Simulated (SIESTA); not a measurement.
Hf2Zn in SIESTA: the effect of pseudo set

The system is Hf2Zn, a slab with vacuum.

```xyz
6
Lattice="3.2245 0.0000 0.0000 0.0000 3.2245 0.0000 0.0000 0.0000 24.1561" Properties=species:S:1:pos:R:3 pbc="T T T"
Hf    0.0000    0.0000    7.5000
Zn    1.6122    1.6122    9.2772
Hf    0.0000    0.0000   11.0545
Hf    1.6122    1.6122   13.1017
Zn    0.0000    0.0000   14.8789
Hf    1.6122    1.6122   16.6561
```

Alike in all runs:

```yaml
Program: SIESTA 5.4.2
Task: single point
Functional: PBE
Basis: DZP (energy shift 0.003 Ry; two zetas on semicore shells)
Grid_cutoff: 800 Ry
Energy_shift: 0.003 Ry
k_mesh: 8 × 8 × 1
Occupations: fermi-dirac, width 0.05 eV
Spin: no spin polarisation
```

```csv
pseudo set,largest force (eV/Å),work function (eV)
PseudoDojo 0.4 standard,0.42,3.49
PseudoDojo 0.4 stringent,?,?
PseudoDojo 0.5 standard,0.42,3.49
SG15 1.2,0.69,3.34
SPMS 1.0,0.37,3.06
unnamed-code NC,0.42,3.57
```

Question: What does the run with pseudo set PseudoDojo 0.4 stringent give?

Answer: Largest force 0.41 eV/Å; work function 3.58 eV.

The runs don't all hold the same shells in valence.

Time and hardware: 6 timed runs behind this (PBE single point; inputs of 6 atoms) took 3.4 to 4.8 min of wall time each (median 4.3 min), on one thread of Arm Neoverse V2. Launch command of the longest: `siesta < Hf2Zn.fdf > Hf2Zn.out 2>&1`. The hosts were shared with other jobs.
